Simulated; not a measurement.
A run of the program is set up as follows.

The input input.yaml:

```yaml
crystal:
  lattice:
    - [1.3459330638, 0.7770748167, 4.2939193827]
    - [-1.3459330638, 0.7770748167, 4.2939193827]
    - [0.0, -1.5541496334, 4.2939193827]
  atoms:
    - { symbol: Pd, position: [0.5, 0.5, 0.5] }
    - { symbol: Co, position: [0.0, 0.0, 0.0] }
hamiltonian:
  xc: pbe
  pseudopotentials: { kind: paw }
magnetization:
  spin_polarized: true
  initial_magnetization: 0.0
  spin_locking: { lock_magnetization: hard }
kpoints:
  mp_grid: { grid: [10, 10, 10] }
scf:
  occupations: { method: fermi_dirac, width: 0.05 }
  lower_state_search: "off"
output:
  forces: true
  stress: true
  eigenvalues: true
```

Potentials or basis: built-in PAW.

Command:

```console
$ dft run input.yaml --threads 2 --pin off --max-ram 5632MiB --backend cpu --events-out ev --progress --plain --runs-dir out
```

Estimate the pressure.

-6.4 GPa.

Stress tensor (GPa, compression positive):
```
-5.69  0.00  0.00
 0.00 -5.69  0.00
 0.00  0.00 -7.79
```

Caveat: the total moment is fixed, so each spin has its own Fermi level; the thresholds are loose for stress.

Timing: the PBE single point behind this (2 atoms in its input) needed 3.3 s of wall time on 2 threads of Intel Xeon Platinum 8259CL (Skylake/Cascade Lake), with a peak memory of 0.43 GiB. The host was shared, so the time is rough. The program was a development build.
